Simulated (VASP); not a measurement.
Crystal: LuAs.

```xyz
2
Lattice="0.0000 2.8382 2.8382 2.8382 0.0000 2.8382 2.8382 2.8382 0.0000" Properties=species:S:1:pos:R:3 pbc="T T T"
Lu    2.8382    2.8382    2.8382
As    0.0000    0.0000    0.0000
```

The cell is a database's computed one.

| Item | Value |
| --- | --- |
| Program | VASP 6.6.1 |
| Task | relaxation of cell and atoms |
| Functional | optPBE-vdW |
| Potentials or basis | VASP PAW PBE potentials, release 64 (Lu, As) |
| Cutoff | 600 eV |
| k mesh | 8 × 8 × 8 |
| Occupations | fermi-dirac, width 0.05 eV |
| Spin | no spin polarisation |

At the start: pressure 2.0 GPa; volume 22.86 Å³/atom.

Question: Where does the relaxation end?

Answer: Over 3 steps the energy falls by 3.1 meV/atom and the volume is 23.39 Å³/atom (+2.3 %); space group Fm-3m (No. 225, to 0.05 Å).

The path:
```csv
step,energy change (eV),largest force (eV/Å),pressure (GPa),volume (Å³)
1,0.0000,0.0000,1.95,45.73
2,-0.0029,0.0000,-1.28,47.59
3,-0.0061,0.0000,-0.01,46.78
```

Final structure:
```
Lu As
1.0
     0.00000    2.85980    2.85980
     2.85980    0.00000    2.85980
     2.85980    2.85980    0.00000
Lu As
1 1
Direct
  0.50000 0.50000 0.50000
  0.00000 0.00000 0.00000
```

Caveat: the PAW data sets were made with another functional, which shifts forces and pressure a little.

Timing: the optPBE-vdW cell relaxation behind this (2 atoms in its input) needed 1.8 min of wall time on one MPI rank of AMD EPYC 9R45 (Zen 5). Command: `mpirun -np 1 vasp_std > vasp.out`. The host was shared with other jobs, which can slow a run.
